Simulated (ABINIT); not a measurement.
Here is an ABINIT 10.8.3 (patched build) calculation.

run.abi

```
# Pseudopotentials
pp_dirpath "./"
pseudos "Si.upf, C.upf"

# Structure
acell 3*1.0
rprim
     0.0000000000     4.1385837199     4.1385837199
     4.1385837199     0.0000000000     4.1385837199
     4.1385837199     4.1385837199     0.0000000000
ntypat 2
znucl 14 6
natom 2
typat 1 2
xred
     0.0000000000     0.0000000000     0.0000000000
     0.7500000000     0.7500000000     0.7500000000
chkprim 0
chksymtnons 0
tolsym 1.0e-6

# Plane-wave basis
ecut 41.0

# k points
kptopt 1
ngkpt 8 8 8
nshiftk 1
shiftk 0.0 0.0 0.0

# Exchange and correlation
ixc 11

# Bands and occupations
nband 8
occopt 3
tsmear 0.00183747

# SCF cycle
nstep 100
tolvrs 1.0e-10

# Output
iomode 3
prtwf 0
prtden 0
prteig 0
prtebands 0
enunit 1
```

Potentials or basis: PseudoDojo NC SR PBE v0.4.1 standard.

Run with:

```bash
$ mpirun --bind-to none -np 4 abinit run.abi > log 2>&1
```

Problem. What does it give for the band gap on the k mesh?

Solution. 1.38 eV, indirect (least direct gap 4.54 eV).

Problem. What does it give for the pressure?

Solution. -0.1 GPa.

A k mesh can miss the band edges.

Run time: the PBE single point behind this (2 atoms in its input) needed 4.6 s of wall time on 4 MPI ranks of Intel Xeon Platinum 8488C (Sapphire Rapids). The host was shared with other jobs.
